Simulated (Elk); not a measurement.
The system is NaI.

```
I Na
1.0
     0.00000    3.23640    3.23640
     3.23640    0.00000    3.23640
     3.23640    3.23640    0.00000
I Na
1 1
Cartesian
  3.2364 3.2364 3.2364
  0.0000 0.0000 0.0000
```

Base run:

```yaml
Program: Elk 11.2.3 (patched build)
Functional: PBEsol
Potentials_or_basis: APW+lo
rgkmax: 8
k_mesh: 7 × 7 × 7
Occupations: fermi-dirac, width 0.05 eV
Spin: no spin polarisation
```

Its results: band gap on the k mesh 3.51 eV, direct.

Question: The run is repeated on the same cell with these changes: functional from PBEsol to TB-mBJ. What comes out?

Answer: Band gap on the k mesh 5.51 eV, direct.

Caveats: spin-orbit coupling is left out, which moves the levels of the heavy elements; some core charge leaks from the spheres; this is a model potential without an energy functional, so only levels have meaning (some runs).

Wall time of the runs with 2 atoms in the input: PBEsol band structure, 8.7 s; TB-mBJ band structure, 47 s. They ran on 4 threads of Arm Neoverse V1. Launch command: `OMP_NUM_THREADS=4 elk`. Each time covers all that its run computed. The hosts were shared, so the times are rough.
